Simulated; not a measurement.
## Where the states of K₃Sb lie

Space group Fm-3m (No. 225). a = 8.493 Å, b = 8.493 Å, c = 8.493 Å, α = 90.00°, β = 90.00°, γ = 90.00°
| atom | site | symmetry | x | y | z |
| --- | --- | --- | --- | --- | --- |
| K | 4b | m-3m | 0.5000 | 0.0000 | 0.0000 |
| K | 8c | -43m | 0.2500 | 0.2500 | 0.7500 |
| Sb | 4a | m-3m | 0.0000 | 0.0000 | 0.0000 |

The runs use the primitive cell with vectors (0.000, 4.247, 4.247), (4.247, 0.000, 4.247), (4.247, 4.247, 0.000) Å, to which the k mesh refers.

The cell is COD entry 1539468, as deposited and not checked against the literature; nothing was relaxed.

No spin–orbit coupling, which matters for the heavy atoms here.

Theory: DFT, PBE, all-electron LAPW, scalar-relativistic.

Numerical set-up: a Γ-centred 7×7×7 k mesh, Fermi–Dirac smearing of 0.03 eV, basis error target 0.5 meV/atom, no spin polarisation.

States per eV and cell, averaged over 0.4 eV, from -1.4 to 2.8 eV, with energies (bin centres) from the valence-band top; empty bins are left out. The partial columns, the largest 5 alone, are projections on Löwdin-orthogonalised atomic shells (those that the program's projection atoms carry: the occupied ones and, for some elements, an empty d or f shell; other empty shells have no column), summed over atoms of an element. Weights on diffuse s and p shells depend on that basis and aren't pure angular character.

```csv
E (eV),total,Sb 5p,K 4s,Sb 5s,K 3p,K 3s
-1.3,0.48,0.26,0.20,0.00,0.01,0.01
-0.9,4.34,2.60,1.47,0.09,0.04,0.05
-0.5,2.72,2.10,0.49,0.02,0.03,0.01
-0.1,7.47,6.76,0.25,0.00,0.06,0.00
1.1,0.04,0.01,0.02,0.01,0.00,0.00
1.5,0.24,0.04,0.14,0.03,0.00,0.00
1.9,1.70,0.22,1.20,0.07,0.01,0.02
2.3,2.85,0.37,1.92,0.11,0.02,0.03
2.7,1.78,0.14,1.15,0.03,0.01,0.01
```

Task: Which of the resolved shells contributes most in the top eV of the valence band?

Result: Sb 5p, with 79 % of all states there; K 4s follows with 15 %.

Run time: the run behind this (4 atoms in its input) took 18 s (wall time) on one thread (processor not recorded). The program was a development build.
